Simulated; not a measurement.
# SnS: pressure against volume, fitted

```xyz
2
Lattice="0.0000 2.9000 2.9000 2.9000 0.0000 2.9000 2.9000 2.9000 0.0000" Properties=species:S:1:pos:R:3 pbc="T T T"
Sn    2.9000    2.9000    2.9000
S     0.0000    0.0000    0.0000
```

Atom numbers follow the list: Sn1, S2.

Conventional cell: a = 5.800 Å, b = 5.800 Å, c = 5.800 Å, α = 90.00°, β = 90.00°, γ = 90.00°. Sn (atom 1) is surrounded by 6 S at 2.90 Å. S (atom 2) is surrounded by 6 Sn at 2.90 Å.

The cell is COD entry 1537798, as deposited and not checked against the literature; nothing was relaxed.

No spin–orbit coupling, which matters for the heavy atoms here.

Method: DFT, PBEsol, all-electron LAPW, scalar-relativistic.

Sampling and basis: a Γ-centred 9×9×9 k mesh, Fermi–Dirac smearing of 0.03 eV, basis error target 0.5 meV/atom, no spin polarisation.

The cell is scaled evenly. Fractional coordinates are held (clamped ions).

```json
{"V (Å³/atom)": "22.926", "P (GPa)": "2.15"}
{"V (Å³/atom)": "23.413", "P (GPa)": "0.74"}
{"V (Å³/atom)": "23.901", "P (GPa)": "-0.54"}
{"V (Å³/atom)": "24.145", "P (GPa)": "-1.13"}
{"V (Å³/atom)": "24.389", "P (GPa)": "-1.68"}
{"V (Å³/atom)": "24.633", "P (GPa)": "-2.21"}
{"V (Å³/atom)": "24.877", "P (GPa)": "-2.71"}
{"V (Å³/atom)": "25.365", "P (GPa)": "-3.64"}
```

Question: Fit a third-order Birch–Murnaghan curve to the pressures.

Answer: P = (3B0/2)(y^(7/2) − y^(5/2))[1 + (3/4)(B0′ − 4)(y − 1)] with y = (V0/V)^(2/3) fits within 0.01 GPa for V0 = 23.689 Å³/atom, B0 = 61.4 GPa and B0′ = 4.16.

Question: Predict the pressure at the withheld volume, 25.852 Å³/atom.

Answer: There y = 0.9434, so the fit gives -4.47 GPa; the run gave -4.48 GPa.

Time and hardware: 9 timed runs behind this (inputs of 2 atoms) took 10 to 15 s of wall time each (median 10 s), on one thread of Arm Neoverse V1. Launch command: `dft run input.yaml --threads 1 --pin off --max-ram 3072MiB --backend cpu --events-out ev --progress --plain --runs-dir out`. The hosts were shared with other jobs. The program was a development build.
